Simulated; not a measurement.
**Sensitivity of the gradients in PH₃O₄ to the input**

This input was run with an electronic-structure code:

```yaml
crystal:
  lattice:
    - [5.810237, 0.0, 0.0]
    - [0.0, 5.196898, 0.0]
    - [-0.861902, 0.0, 10.817954]
  atoms:
    - { symbol: H, position: [0.255325, 0.146119, 0.969871] }
    - { symbol: H, position: [0.744675, 0.646119, 0.530129] }
    - { symbol: H, position: [0.744675, 0.853881, 0.030129] }
    - { symbol: H, position: [0.255325, 0.353881, 0.469871] }
    - { symbol: H, position: [0.848576, 0.440225, 0.167505] }
    - { symbol: H, position: [0.151424, 0.940225, 0.332495] }
    - { symbol: H, position: [0.151424, 0.559775, 0.832495] }
    - { symbol: H, position: [0.848576, 0.059775, 0.667505] }
    - { symbol: H, position: [0.444923, 0.639129, 0.173533] }
    - { symbol: H, position: [0.555077, 0.139129, 0.326467] }
    - { symbol: H, position: [0.555077, 0.360871, 0.826467] }
    - { symbol: H, position: [0.444923, 0.860871, 0.673533] }
    - { symbol: P, position: [0.207913, 0.303562, 0.157565] }
    - { symbol: P, position: [0.792087, 0.803562, 0.342435] }
    - { symbol: P, position: [0.792087, 0.696438, 0.842435] }
    - { symbol: P, position: [0.207913, 0.196438, 0.657565] }
    - { symbol: O, position: [0.309479, 0.127048, 0.057094] }
    - { symbol: O, position: [0.690521, 0.627048, 0.442906] }
    - { symbol: O, position: [0.690521, 0.872952, 0.942906] }
    - { symbol: O, position: [0.309479, 0.372952, 0.557094] }
    - { symbol: O, position: [0.939678, 0.296839, 0.13012] }
    - { symbol: O, position: [0.060322, 0.796839, 0.36988] }
    - { symbol: O, position: [0.060322, 0.703161, 0.86988] }
    - { symbol: O, position: [0.939678, 0.203161, 0.63012] }
    - { symbol: O, position: [0.290922, 0.189474, 0.28242] }
    - { symbol: O, position: [0.709078, 0.689474, 0.21758] }
    - { symbol: O, position: [0.709078, 0.810526, 0.71758] }
    - { symbol: O, position: [0.290922, 0.310526, 0.78242] }
    - { symbol: O, position: [0.280964, 0.589982, 0.141865] }
    - { symbol: O, position: [0.719036, 0.089982, 0.358135] }
    - { symbol: O, position: [0.719036, 0.410018, 0.858135] }
    - { symbol: O, position: [0.280964, 0.910018, 0.641865] }
kpoints:
  mp_grid: { grid: [6, 6, 3] }
scf:
  occupations: { method: fermi_dirac, width: 0.02 }
  mixing: { algorithm: broyden, beta: 0.5 }
hamiltonian:
  xc: pbe
  pseudopotentials: { kind: paw }
output:
  forces: true
  stress: true
  populations: true
  efg:
    quadrupole_moments_barn: { H: 0.00285783, O: -0.02558 }
    contact_densities: true
  write_density: true
  write_potential: true
  elf: true
  volumetric_format: npy
```

It converged. Of its output the block on the nuclei alone is shown, without the SCF iterations, energies, forces and stress (one atom of each set):

```
--- PAW observables at the nuclei: V_zz in 10²¹ V/m², potentials from the cell's mean, atoms counted from 1 ---
  atom   1  H  V_zz =    +3.857319   η = 0.0745   by run symmetry: allowed   C_q = +0.2665 MHz
            electrostatic potential = -33.758253 V   contact ρ = 2.849212 e/Å³
  atom   5  H  V_zz =    +2.463533   η = 0.1167   by run symmetry: allowed   C_q = +0.1702 MHz
            electrostatic potential = -33.813087 V   contact ρ = 2.582244 e/Å³
  atom   9  H  V_zz =    +2.392724   η = 0.0875   by run symmetry: allowed   C_q = +0.1653 MHz
            electrostatic potential = -33.940449 V   contact ρ = 2.564419 e/Å³
  atom  13  P  V_zz =    -2.379083   η = 0.5144   by run symmetry: allowed
            electrostatic potential = -1484.857949 V   contact ρ = 16007.890755 e/Å³
  atom  17  O  V_zz =   +14.021835   η = 0.6713   by run symmetry: allowed   C_q = -8.6728 MHz
            electrostatic potential = -615.932744 V   contact ρ = 2155.309296 e/Å³
  atom  21  O  V_zz =   +12.265929   η = 0.7348   by run symmetry: allowed   C_q = -7.5867 MHz
            electrostatic potential = -616.095423 V   contact ρ = 2155.493413 e/Å³
  atom  25  O  V_zz =    +8.777586   η = 0.3384   by run symmetry: allowed   C_q = -5.4291 MHz
            electrostatic potential = -616.908053 V   contact ρ = 2156.675194 e/Å³
  atom  29  O  V_zz =   +12.033640   η = 0.7067   by run symmetry: allowed   C_q = -7.4431 MHz
            electrostatic potential = -616.282444 V   contact ρ = 2155.702358 e/Å³
```

Task: Can these gradients be trusted, and how do they compare with a run on standard settings?

Result: They agree with the standard run. Against the standard input the change is `kpoints.mp_grid.grid`: [4, 4, 2] → [6, 6, 3]; `scf.mixing.algorithm`: not typed → broyden; `scf.mixing.beta`: not typed → 0.5. A site carries the number of its first atom; V_zz in 10²¹ V/m².

| site | atom | V_zz standard | η standard | V_zz here | η here |
| --- | --- | --- | --- | --- | --- |
| H1 | 1 | 3.86 | 0.07 | 3.86 | 0.07 |
| H5 | 5 | 2.46 | 0.12 | 2.46 | 0.12 |
| H9 | 9 | 2.39 | 0.09 | 2.39 | 0.09 |
| P | 13 | -2.38 | 0.51 | -2.38 | 0.51 |
| O17 | 17 | 14.02 | 0.67 | 14.02 | 0.67 |
| O21 | 21 | 12.27 | 0.73 | 12.27 | 0.73 |
| O25 | 25 | 8.78 | 0.34 | 8.78 | 0.34 |
| O29 | 29 | 12.03 | 0.71 | 12.03 | 0.71 |

All printed values agree. SCF iterations: 8 and 8.

Of two timed runs behind this (inputs of 32 atoms), the shorter needed 64 s of wall time and the longer 2.5 min, on one thread of Arm Neoverse V1. Launch command: `dft run input.yaml --threads 1 --pin off --max-ram 2560MiB --backend cpu --events-out ev --progress --plain --runs-dir out`. The hosts were shared, so the times are rough. The program was a development build.
